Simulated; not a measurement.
**Ca₂NCl (R-3m), stationary points along a deformation path**

Method: DFT PBE, scalar-relativistic, plane waves, PAW. Settings: plane waves to 420 eV, k-mesh 9×9×9 (Γ-centred), Gaussian smearing 0.05 eV. No spin polarisation. Energies are free energies at this smearing, counted from the undisturbed cell; pressure is positive in compression.

Reference structure (as given, not relaxed at this level; it stands at 0.8 GPa, and it needn't be the usual structure):

```xyz
4
Lattice="1.8289 1.0559 6.5754 -1.8289 1.0559 6.5754 0.0000 -2.1119 6.5754" Properties=species:S:1:pos:R:3 pbc="T T T"
Ca    0.0000    0.0000   15.2115
Ca    0.0000    0.0000    4.5148
N     0.0000    0.0000    9.8632
Cl    0.0000    0.0000    0.0000
```

At fixed volume and fractional coordinates, lengths along (0.000, 0.000, 1.000) are scaled against those across it; ρ is that ratio over its starting value. V = 19.048 Å³/atom. Δσ is the stress along the axis less the mean stress across it (compression positive).

```
    ρ  ΔE (meV/atom)  Δσ (GPa) space group
0.800          157.6     15.09         R-3m
0.850           91.0     12.46         R-3m
0.920           27.5      7.51         R-3m
0.960            7.7      4.17         R-3m
1.000            0.0      0.51         R-3m
1.050            7.4     -4.44         R-3m
1.100           33.4     -9.75         R-3m
1.200          139.0    -21.21         R-3m
1.300          311.4    -33.39         R-3m
```

Q: How does the stress give the slope of the energy, and where is the energy stationary?

A: Along the path d ln(length) is 2/3 d ln ρ on the axis and −1/3 d ln ρ across it, so dE/d ln ρ = −(2/3) V Δσ: the energy falls with ρ where Δσ is positive. Δσ vanishes or changes sign between ρ = 1.000 and 1.050, a minimum (near 1.01 by linear interpolation). Pairs of stationary points between two samples would go unseen, and could change a minimum read from distant neighbours into a maximum.

Q: Integrate that slope from ρ = 1 to 1.200 by the trapezoid rule.

A: With V/N in Å³ and 1 eV/Å³ = 160.2 GPa the slopes at ρ = 1.000, 1.050, 1.100, 1.200 are -40, 352, 772, 1681 meV/atom per unit of ln ρ. The steps add 7.6 + 26.1 + 106.7 = 140.5 meV/atom, against 139.0 from the energies; the trapezoid rule misses the curvature of the slope within each step.

Forces appear on the atoms along this scan, and letting them relax would lower the energy and soften the response.

Timing: 9 of the runs behind this (PBE single point; inputs of 4 atoms) needed 4.8 to 5.1 s of wall time each (median 5 s), on one thread (processor not recorded). The program was a development build.
